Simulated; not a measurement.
**FeO (Wuestite) under changes of volume**

One of the cells (9.866 Å³/atom); the others are scaled copies at fixed shape and fractional positions:

```xyz
2
Lattice="1.5086 0.8710 2.5027 -1.5086 0.8710 2.5027 0.0000 -1.7420 2.5027" Properties=species:S:1:pos:R:3 pbc="T T T"
Fe    0.0000    0.0000    0.0000
O     0.0000    0.0000    3.7540
```

| Quantity | Value |
| --- | --- |
| Program | unnamed code |
| Functional | r2SCAN |
| Potentials or basis | all-electron LAPW, scalar-relativistic |
| Cutoff | 353 eV (chosen from the basis error) |
| Basis error allowed | 0.001 eV/atom |
| k mesh | 11 × 11 × 11 |
| Occupations | fermi-dirac, width 0.05 eV |
| Spin | collinear spin, ferromagnetic start |
| Starting moments | [3.0, 0.0] μB |

| volume (Å³/atom) | energy over the lowest point (meV/atom) | pressure (GPa) |
| --- | --- | --- |
| 9.463 | ? | ? |
| 9.664 | 0.02 | 1.9 |
| 9.866 | 0.00 | -1.9 |
| 10.067 | 4.50 | -5.3 |
| 10.268 | 13.05 | -8.4 |

Q: What does the run at 9.463 Å³/atom give?

A: Energy over the lowest point 6.91 meV/atom; pressure 5.0 GPa.

Worked out: A Birch-Murnaghan fit of order 2 (a polynomial in V^(-2/3)) to the other rows has its minimum at 9.76 Å³/atom with B0 = V·E''(V) = 183 GPa at fixed shape and positions, which overstates the stiffness. It gives 5.04 meV/atom at 9.463 Å³/atom, against the run's 6.91, and -dE/dV = 6.1 GPa, against 5.0.

Energies are extrapolated to zero smearing.

Caveats: a cell with one magnetic atom can't hold antiferromagnetic order, which such compounds often take.

Timing: 5 timed runs behind this (r2SCAN single point; inputs of 2 atoms) took 65 s to 15 min of wall time each (median 7.8 min), on 2 threads of Arm Neoverse V1. Launch command: `dft run input.yaml --threads 2 --pin off --max-ram 6144MiB --backend cpu --events-out ev --progress --plain --runs-dir out`. The hosts were shared, and the program was a development build.
